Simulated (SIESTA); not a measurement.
A run of SIESTA 5.4.2:

The input MoPt.fdf:

```
SystemName                      MoPt
SystemLabel                     MoPt
NumberOfSpecies                 2
NumberOfAtoms                   2
%block ChemicalSpeciesLabel
  1  78 Pt
  2  42 Mo
%endblock ChemicalSpeciesLabel

LatticeConstant                 1.0 Ang
%block LatticeVectors
     2.8214747274     0.0000000000     0.0000000000
    -1.4107373637     2.4434687900     0.0000000000
     0.0000000000     0.0000000000     4.5270880000
%endblock LatticeVectors
AtomicCoordinatesFormat         Fractional
%block AtomicCoordinatesAndAtomicSpecies
     0.3333333333     0.6666666667     0.5000000000  1  Pt
     0.6666666667     0.3333333333     0.0000000000  2  Mo
%endblock AtomicCoordinatesAndAtomicSpecies

%block kgrid.MonkhorstPack
   11   0   0  0.0
    0  11   0  0.0
    0   0   6  0.0
%endblock kgrid.MonkhorstPack
XC.Functional                   VDW
XC.Authors                      BH
PAO.BasisSize                   DZP
PAO.EnergyShift                 0.005 Ry
Mesh.Cutoff                     800 Ry
OccupationFunction              FD
ElectronicTemperature           0.05 eV
MaxSCFIterations                120
SCF.MustConverge                false
SCF.Mixer.Method                Pulay
SCF.Mixer.Weight                0.25
SCF.Mixer.History               8
SCF.DM.Tolerance                5.0e-05
SCF.H.Tolerance                 1.0e-03 eV
WriteForces                     true
Charge.Mulliken                 end
MD.TypeOfRun                    Broyden
MD.Steps                        40
MD.MaxForceTol                  0.01 eV/Ang
MD.MaxDispl                     0.1 Ang
WriteCoorStep                   true
AtomCoorFormatOut               Fractional
MD.VariableCell                 true
MD.MaxStressTol                 0.05 GPa
Diag.ParallelOverK              true
```

Potentials or basis: PseudoDojo 0.4 standard (PBE files), DZP (energy shift 0.005 Ry).

The run is started by

```bash
$ mpirun -n 4 siesta MoPt.fdf > MoPt.out 2>&1
```

Hardware: 4 MPI ranks on Arm Neoverse V1, on a shared host.

Q: How long does it take, and how much memory?

A: Wall time 2.1 min on 4 MPI ranks on Arm Neoverse V1 (shared host), peak memory 0.4 GiB a rank. Counts: scf iterations 44, k points 369, bands 38, ion steps 6.
